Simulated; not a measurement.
# LaNiO3 (R-3c): response to moved atoms and strain

How does LaNiO3 (R-3c) push back when it is distorted? Each run changes the relaxed cell in one way.

Method: DFT PBE+U (U_eff = 6.2 eV on Ni 3d), scalar-relativistic, plane waves, PAW.

1 further run of the same task is left out (it didn't finish).

**1. The starting structure**

It takes space group R-3c (No. 167, trigonal). The conventional cell has a = 5.600 Å, b = 5.600 Å, c = 13.196 Å, α = 90.00°, β = 90.00°, γ = 120.00°. La (site symmetry 32) is surrounded by 9 O at 2.42 to 2.76 Å. Ni (site symmetry -3) has 6 O at 1.99 Å as nearest neighbours. O (site symmetry 2) has 2 Ni at 1.99 Å and 3 La at 2.42 to 2.76 Å as nearest neighbours.

As a file:

```
La Ni O
1.0
     2.80003    1.61660    4.39852
    -2.80003    1.61660    4.39852
     0.00000   -3.23320    4.39852
La Ni O
2 2 6
Direct
  0.25000 0.25000 0.25000
  0.75000 0.75000 0.75000
  0.00000 0.00000 0.00000
  0.50000 0.50000 0.50000
  0.81805 0.68195 0.25000
  0.25000 0.81805 0.68195
  0.68195 0.25000 0.81805
  0.18195 0.31805 0.75000
  0.75000 0.18195 0.31805
  0.31805 0.75000 0.18195
```

An earlier run at PBE+U (U_eff = 6.2 eV on Ni 3d) left this cell at 11.946 Å³/atom and -0.04 GPa (6×6×6 mesh).

The changes: atom 2 (La) moved 0.2 Å along x; strain e1 = +0.03, atoms carried along.

**2. Atom 2 (La) moved 0.2 Å along x**

Contents of input.yaml:

```yaml
crystal:
  lattice:
    - [2.8000336041, 1.6166001552, 4.3985228517]
    - [-2.8000336041, 1.6166001552, 4.3985228517]
    - [0.0, -3.2332003101, 4.3985228518]
  atoms:
    - { symbol: La, position: [0.25, 0.25, 0.25] }
    - { symbol: La, position: [0.7857138571, 0.7142861429, 0.75] }
    - { symbol: Ni, position: [0.0, 0.0, 0.0], spin: 1.52 }
    - { symbol: Ni, position: [0.5, 0.5, 0.5], spin: 1.52 }
    - { symbol: O, position: [0.8180520803, 0.6819479197, 0.25] }
    - { symbol: O, position: [0.25, 0.8180520803, 0.6819479197] }
    - { symbol: O, position: [0.6819479197, 0.25, 0.8180520803] }
    - { symbol: O, position: [0.1819479197, 0.3180520803, 0.75] }
    - { symbol: O, position: [0.75, 0.1819479197, 0.3180520803] }
    - { symbol: O, position: [0.3180520803, 0.75, 0.1819479197] }
basis:
  ecutwfc: 420
  ecutrho_ratio: 4
kpoints:
  mp_grid: { grid: [6, 6, 6] }
hamiltonian:
  xc: pbe
  hubbard: { sites: [{ species: Ni, l: d, u_eff: 6.2 }] }
scf:
  occupations: { method: gaussian, width: 0.05 }
  lower_state_search: "off"
output:
  forces: true
  stress: true
  eigenvalues: true
  populations: true
  hubbard: { sites: [{ species: La, l: f }, { species: Ni, l: d }] }
  write_density: true
  write_potential: true
  elf: true
  volumetric_format: npy
magnetization:
  spin_polarized: true
checkpoint:
  read: start.run
  write: ck
  compress: false
  write_wavefunctions: false
  write_every: 100000
```

start.run holds the converged state of the cell before the atoms were moved.

On the command line:

```console
$ dft run input.yaml --threads 4 --pin off --max-ram 8192MiB --backend cpu --events-out ev --progress --plain --runs-dir out
```

Further steps of the session: Strain e1 = +0.03, atoms carried along.

What does the calculation give? Wanted: for each run, change; change of free energy; largest force; largest change of stress.

As calculated:

| change | change of free energy (meV/atom) | largest force (eV/Å) | largest change of stress (GPa) |
| --- | --- | --- | --- |
| atom 2 (La) moved 0.2 Å along x | 19.89 | 2.138 | 3.47 |
| strain e1 = +0.03, atoms carried along | 8.35 | 0.210 | 7.06 |

Moving atom 2 by 0.20 Å meets a restoring force of 2.138 eV/Å along the move, a force constant of about 10.7 eV/Å². The strain e1 = +0.03 changes that stress component by -7.06 GPa (compression positive), a ratio of 235 GPa; that is a secant over a finite strain with the atoms carried along, not the elastic constant. No change lowers the energy by more than 0.5 meV/atom; other distortions weren't tried. With a Hubbard U or exact exchange the result depends on the state in which the open shell ends, and a lower one can't be excluded.

Run times: 3 timed runs behind this (inputs of 10 atoms) needed 46 to 74 s of wall time each, on 4 threads of AMD EPYC 7R43 (Zen 3). The hosts were shared with other jobs. The program was a development build.
